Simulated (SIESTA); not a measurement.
# GaAs under changes of volume

One of the cells (19.754 Å³/atom); the others are scaled copies at fixed shape and fractional positions:

```
CELL_PARAMETERS angstrom
-2.49446 2.64913 1.49467
2.49446 -2.64913 1.49467
2.49446 2.64913 -1.49467
ATOMIC_POSITIONS crystal
As 0.95242 0.95242 0.00000
Ga 0.60206 0.10206 0.50000
```

Measurements of this composition are mostly on another form, of space group No. 216.

```yaml
Program: SIESTA 5.4.2
Functional: PBE
Potentials_or_basis: PseudoDojo 0.4 standard (PBE files)
Basis: DZP (energy shift 0.002 Ry; radii capped at 9.5 bohr)
Grid_cutoff: 800 Ry
Energy_shift: 0.002 Ry
k_mesh: 10 × 10 × 10
Occupations: fermi-dirac, width 0.05 eV
Spin: no spin polarisation
```

| volume (Å³/atom) | energy over the lowest point (meV/atom) | pressure (GPa) | largest force (eV/Å) |
| --- | --- | --- | --- |
| 18.205 | ? | ? | ? |
| 18.592 | 28.27 | 6.1 | 0.002 |
| 18.979 | 15.57 | 4.4 | 0.007 |
| 19.754 | 1.84 | 1.4 | 0.008 |
| 20.141 | 0.00 | 0.2 | 0.010 |
| 20.529 | 0.97 | -0.9 | 0.012 |

Problem. What does the run at 18.205 Å³/atom give?

Solution. Energy over the lowest point 45.34 meV/atom; pressure 8.1 GPa; largest force 0.001 eV/Å.

Worked out: A Birch-Murnaghan fit of order 3 (a polynomial in V^(-2/3)) to the other rows has its minimum at 20.19 Å³/atom with B0 = V·E''(V) = 60 GPa and B' = 5.2 at fixed shape and positions, which overstates the stiffness. It gives 45.55 meV/atom at 18.205 Å³/atom, against the run's 45.34, and -dE/dV = 8.2 GPa, against 8.1.

Energies are extrapolated to zero smearing.

Caveats: semicore shells carry a single zeta, which can move pressures by several GPa and volumes by a few percent; the basis of atomic orbitals isn't converged, which shifts pressures, moduli and gaps.

Time and hardware: 6 timed runs behind this (PBE single point; inputs of 2 atoms) took 3.1 to 4 min of wall time each (median 3.6 min), on one thread of Arm Neoverse V1. Launch command of the longest: `siesta GaAs.fdf > GaAs.out 2>&1`. The hosts were shared with other jobs.
